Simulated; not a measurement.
A 12-atom cell of B (R-3m) from a materials database, relaxed with r2SCAN. Space group R-3m (No. 166), trigonal; a = 4.899 Å, c = 12.514 Å in the conventional setting, 7.22 Å³ an atom. Around B lie 6 B at 1.67–1.80 Å; around B lie 5 B at 1.77–1.80 Å.

```xyz
12
Lattice="2.4494 1.4142 4.1712 -2.4494 1.4142 4.1712 0.0000 -2.8283 4.1712" Properties=species:S:1:pos:R:3 pbc="T T T"
B    -1.5788    0.9115    2.8121
B     0.0000   -1.8230    2.8121
B     1.5788    0.9115    2.8121
B    -1.5788   -0.9115    9.7015
B     1.5788   -0.9115    9.7015
B     0.0000    1.8230    9.7015
B    -1.0073    0.5816    4.4747
B     0.0000   -1.1632    4.4747
B     1.0073    0.5816    4.4747
B    -1.0073   -0.5816    8.0389
B     1.0073   -0.5816    8.0389
B     0.0000    1.1632    8.0389
```

3 runs of the program on this cell differ in the functional (and in the settings that go with it). Levels are in eV from each run's valence top; v1 is the last filled band, c1 the first empty one.

Run A, mean stress -2.3 GPa (compression positive):
```
point     v2     v1    c1    c2
    Γ  -1.16  -0.41  2.77  6.36
    T  -2.04   0.00  4.16  4.30
   H₂  -2.23  -2.12  3.17  4.21
    L  -1.88  -0.89  3.32  4.88
   S₀  -2.24  -2.05  3.33  3.69
    F  -2.37  -2.24  2.83  4.15
```

Run B, mean stress -2.2 GPa (compression positive):
```
point     v2     v1    c1    c2
    Γ  -1.12  -0.40  2.10  5.65
    T  -2.01   0.00  3.47  3.62
   H₂  -2.19  -2.08  2.49  3.52
    L  -1.84  -0.85  2.64  4.17
   S₀  -2.21  -2.01  2.66  3.01
    F  -2.33  -2.19  2.15  3.46
```

Run C, mean stress 0.0 GPa (compression positive):
```
point     v2     v1    c1    c2
    Γ  -0.92  -0.38  1.67  4.91
    T  -1.92   0.00  2.89  3.01
   H₂  -2.03  -1.90  1.91  2.93
    L  -1.78  -0.67  2.16  3.46
   S₀  -2.09  -1.83  2.07  2.42
    F  -2.22  -2.08  1.64  2.93
```

**Question.** Match the runs to r2SCAN, HSE06, PBE0.

**Answer.** A is PBE0, B is HSE06, C is r2SCAN. In order of the gap: r2SCAN 1.60, HSE06 2.10, PBE0 2.77 eV. The stress vanishes for r2SCAN, which relaxed the cell.

Calculated for a static, non-magnetic cell.

The program warns that its thresholds are loose for a hybrid's stress.

The meshes of the hybrids are coarse, so their gaps aren't converged to the digits shown.

Wall times with 12 atoms in the input: r2SCAN single point, 19 s; PBE band structure, 20 s; PBE0 single point, 23 s; PBE relaxation, 28 s; r2SCAN relaxation, 34 s; HSE06 single point, 52 s. They ran on one NVIDIA H100 GPU, with 2 threads of AMD EPYC 7R13 (Zen 3). The times give a sense of scale, and aren't a controlled comparison. The hosts were shared, so the times are rough. The program was a development build.
